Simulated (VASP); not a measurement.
Wanted: the native input for a VASP 6.6.1 run.

| Item | Value |
| --- | --- |
| Task | relaxation of cell and atoms |
| Functional | r2SCAN |
| Dispersion | D3(BJ) |
| Potentials or basis | VASP PAW PBE potentials, release 64 (Th, S) |
| Cutoff | 600 eV |
| k mesh | 8 × 8 × 8 |
| Occupations | gaussian, width 0.05 eV |
| Spin | no spin polarisation |
| Further INCAR settings | ALGO = Normal; EDIFF = 1e-06; IBRION = 2; EDIFFG = -0.005; NSW = 60; ISIF = 3 |

The structure of ThS lies in POSCAR:

```
ThS
1.0
    0.0000000000      2.8410000000      2.8410000000
    2.8410000000      0.0000000000      2.8410000000
    2.8410000000      2.8410000000      0.0000000000
Th S
1 1
Direct
    0.0000000000      0.0000000000      0.0000000000
    0.5000000000      0.5000000000      0.5000000000
```

These files were run (other wordings do the same):

INCAR

```
ALGO = Normal
EDIFF = 1E-6
EDIFFG = -0.005
ENCUT = 600
IBRION = 2
ISIF = 3
ISMEAR = 0
IVDW = 12
LASPH = T
LCHARG = F
LMIXTAU = T
LREAL = F
LWAVE = F
METAGGA = R2SCAN
NELM = 60
NSW = 60
PREC = Accurate
SIGMA = 0.05
VDW_A1 = 0.49484001
VDW_A2 = 5.73083694
VDW_S6 = 1.0
VDW_S8 = 0.78981345
```

KPOINTS

```
k-points
0
Gamma
  8 8 8
```

Potentials or basis: VASP PAW PBE potentials, release 64 (Th, S).

Command:

```sh
$ cat potpaw_PBE.64/Th/POTCAR potpaw_PBE.64/S/POTCAR > POTCAR
$ mpirun -np 1 vasp_std > vasp.out
```

Results of the run:

The relaxed volume is 23.04 Å³/atom. The relaxed cell is a = 4.024 Å, b = 4.024 Å, c = 4.024 Å, α = 60.00°, β = 60.00°, γ = 60.00° and the space group after relaxing (to 0.05 Å) is Fm-3m (No. 225). The energy gained by relaxing is 0.3 meV/atom, the ionic steps are 5 and the pressure after relaxing is 0.0 GPa. The band gap on the k mesh is none (metal or under the smearing width) and the dispersion energy per atom is -0.305 eV.

Caveat: the PAW data sets were made with another functional, which shifts forces and pressure a little; spin-orbit coupling is left out, which moves the levels of the heavy elements; pairwise dispersion overbinds metals, which lowers pressure and volume.

Run time: 3.9 min on 1 thread of Intel(R) Xeon(R) Platinum 8259CL CPU @ 2.50GHz (Skylake/Cascade Lake), with other jobs on the host, peak memory 0.23 GiB.
